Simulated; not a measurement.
Crystal: MnRh.

```
Rh Mn
1.0
     3.04400    0.00000    0.00000
     0.00000    3.04400    0.00000
     0.00000    0.00000    3.04400
Rh Mn
1 1
Direct
  0.50000 0.50000 0.50000
  0.00000 0.00000 0.00000
```

Alike in all runs: program unnamed; functional PBE; potentials or basis built-in PAW; cutoff 420 eV (not typed: the program's choice for these potentials); k mesh 7 × 7 × 7; occupations fermi-dirac, width 0.05 eV.

Only the start or the spin constraint differs. Which run ends lowest in energy?
A. collinear spin, ferromagnetic start of up to 5.04 μB; fixed moment 5.8
B. collinear spin, program default start; fixed moment 0
C. collinear spin, ferromagnetic start of up to 4 μB; fixed moment 4.6
D. collinear spin, ferromagnetic start of up to 0.96 μB; fixed moment 1.1
E. collinear spin, ferromagnetic start of up to 2 μB; fixed moment 2.3
F. collinear spin, ferromagnetic start of up to 2.96 μB; fixed moment 3.4

C.

| start | free energy over the lowest (meV/atom) | net moment (μB) | site or absolute moments (μB) | gap |
| --- | --- | --- | --- | --- |
| collinear spin, ferromagnetic start of up to 2.96 μB; fixed moment 3.4 | 37.6 | 3.40 | Rh +0.18; Mn +3.18 | - |
| collinear spin, ferromagnetic start of up to 0.96 μB; fixed moment 1.1 | 463.0 | 1.10 | Rh -0.29; Mn +1.41 | - |
| collinear spin, ferromagnetic start of up to 4 μB; fixed moment 4.6 | 0.0 | 4.60 | Rh +0.74; Mn +3.65 | - |
| collinear spin, ferromagnetic start of up to 8 μB; fixed moment 9.2 | 5833.3 | 9.20 | Rh +2.84; Mn +4.87 | - |
| collinear spin, program default start; fixed moment 0 | 568.8 | 0.00 | - | - |
| collinear spin, ferromagnetic start of up to 6 μB; fixed moment 6.9 | 1418.5 | 6.90 | Rh +1.84; Mn +4.32 | - |
| collinear spin, ferromagnetic start of up to 5.04 μB; fixed moment 5.8 | 442.8 | 5.80 | Rh +1.29; Mn +4.05 | - |
| collinear spin, ferromagnetic start of up to 2 μB; fixed moment 2.3 | 239.4 | 2.30 | Rh -0.26; Mn +2.55 | - |

All polarised runs hold their moment fixed, so the table maps the energy against it. A still lower state may exist.

Caveats: the total moment is fixed, so each spin has its own Fermi level; the starting moments weren't kept (some runs).

Cost: 8 timed runs behind this (PBE single point; inputs of 2 atoms) took 0.97 to 2.1 s of wall time each (median 1.6 s), on 2 threads of Arm Neoverse V1. Launch command: `dft run input.yaml --threads 2 --pin off --max-ram 5632MiB --backend cpu --events-out ev --progress --plain --runs-dir out`. The hosts were shared with other jobs. The program was a development build.
